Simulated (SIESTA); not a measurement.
# SiO2 in SIESTA: the effect of functional

Crystal: SiO2.

```
CELL_PARAMETERS angstrom
4.91656 0.00000 0.00000
-2.45828 4.25786 0.00000
0.00000 0.00000 5.43163
ATOMIC_POSITIONS crystal
Si 0.46880 0.00000 0.66667
Si 0.53120 0.53120 0.00000
Si 0.00000 0.46880 0.33333
O 0.73144 0.14454 0.45218
O 0.85546 0.58690 0.11885
O 0.41310 0.26856 0.78551
O 0.26856 0.41310 0.21449
O 0.58690 0.85546 0.88115
O 0.14454 0.73144 0.54782
```

The cell comes from a database or a generator and needn't be the stable form of this composition.

Alike in all runs:

* Program: SIESTA 5.4.2
* Task: band structure
* Basis: DZP (energy shift 0.003 Ry)
* Grid cutoff: 800 Ry
* Energy shift: 0.003 Ry
* k mesh: 6 × 6 × 5
* Occupations: fermi-dirac, width 0.05 eV
* Spin: no spin polarisation

```csv
functional,potentials or basis,gap on the mesh (eV),pressure (GPa),largest force (eV/Å)
PBE,PseudoDojo 0.4 standard (PBE files),6.03,7.7,0.66
LDA,PseudoDojo 0.4 standard (LDA files),5.88,-0.8,0.24
PBEsol,PseudoDojo 0.4 standard (PBEsol files),?,?,?
```

**Question.** What does the run with functional PBEsol give?

**Answer.** gap on the mesh 5.93 eV; pressure 4.5 GPa; largest force 0.54 eV/Å.

Caveats: the basis of atomic orbitals isn't converged, which shifts pressures, moduli and gaps.

Wall-clock times with 9 atoms in the input: LDA band structure, 97 s; PBEsol band structure, 1.7 min; PBE band structure, 1.7 min. They ran on one thread of Arm Neoverse V2. Launch command of the longest: `siesta SiO2.fdf > SiO2.out 2>&1`. Each time covers all that its run computed. The hosts were shared, so the times are rough.
